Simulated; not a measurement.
Crystal: MnAu.

```
CELL_PARAMETERS angstrom
3.20776 0.00000 0.00000
0.00000 3.20776 0.00000
0.00000 0.00000 3.20776
ATOMIC_POSITIONS crystal
Au 0.00000 0.00000 0.00000
Mn 0.50000 0.50000 0.50000
```

The cell comes from a database or a generator and needn't be the stable form of this composition.

Base run:

```yaml
Program: an electronic-structure code
Functional: PBE
Potentials_or_basis: built-in PAW
Cutoff: "420 eV (not typed: the program's choice for these potentials)"
k_mesh: 7 × 7 × 7
Occupations: fermi-dirac, width 0.05 eV
Spin: collinear spin, ferromagnetic start
Starting_moments: "[0.0, 5.0] μB"
Fixed_moment: 5 μB
```

Its results: pressure 8.1 GPa; site moments Au +0.29; Mn +4.33 μB.

Problem. After a change of settings the same cell gave: pressure -12.1 GPa; site moments Au -0.07; Mn +2.15 μB. Which change was it?
A. fixed moment from 5 μB to 3 μB; moments at the start from [0.0, 5.0] to [0.0, 3.0]
B. fixed moment from 5 μB to 4 μB; moments at the start from [0.0, 5.0] to [0.0, 4.0]
C. fixed moment from 5 μB to 2 μB; moments at the start from [0.0, 5.0] to [0.0, 2.0]
D. fixed moment from 5 μB to 1 μB; moments at the start from [0.0, 5.0] to [0.0, 1.0]

Solution. C.

Caveats: the total moment is fixed, so each spin has its own Fermi level; the thresholds are loose for stress.

Timing: 7 timed runs behind this (PBE single point; inputs of 2 atoms) took 1.6 to 2.4 s of wall time each (median 1.7 s), on 2 threads of Arm Neoverse V1. Launch command: `dft run input.yaml --threads 2 --pin off --max-ram 5632MiB --backend cpu --events-out ev --progress --plain --runs-dir out`. The hosts were shared with other jobs. The program was a development build.
